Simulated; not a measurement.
**LuSe: convergence with ecutrho ratio**

LuSe:

```
Lu Se
1.0
     0.00000    2.78800    2.78800
     2.78800    0.00000    2.78800
     2.78800    2.78800    0.00000
Lu Se
1 1
Direct
  0.01550 0.00010 0.98664
  0.49845 0.50782 0.50102
```

The cell isn't the ideal one: atoms moved at random, drawn with an rms of 0.05 Å.

```yaml
Program: an electronic-structure code
Task: convergence study
Functional: PBE
Potentials_or_basis: PseudoDojo standard (PBE files) with NC
Cutoff: 1361 eV
Density_cutoff: 5442 eV
k_mesh: 6 × 6 × 6
Occupations: cold, width 0.1 eV
Spin: no spin polarisation
```

These are the settings of the first run; the series varies ecutrho ratio, with any setting tied to it.

Hardware: 2 threads of Arm Neoverse V2, with other jobs on the host.

| ecutrho ratio | energy less the tightest run, at zero smearing (meV/atom) | SCF cycles | CPU time (s) | peak memory (GiB) |
| --- | --- | --- | --- | --- |
| 4 | 0.00 | 9 | 39 | 0.64 |
| 5 | 0.00 | 9 | 39 | 0.67 |
| 6 | 0.00 | 9 | 40 | 0.7 |
| 8 | 0.00 | 9 | 40 | 0.8 |
| 10 | 0.00 | 9 | 39 | 0.85 |
| 12 | 0.00 | 9 | 40 | 1 |

Against the tightest run, the energy stays within 1 meV/atom from 4 on. The tightest run that finished is the yardstick and may itself not be fully converged.

The run has no spin-orbit coupling, so splittings on Lu are missing.
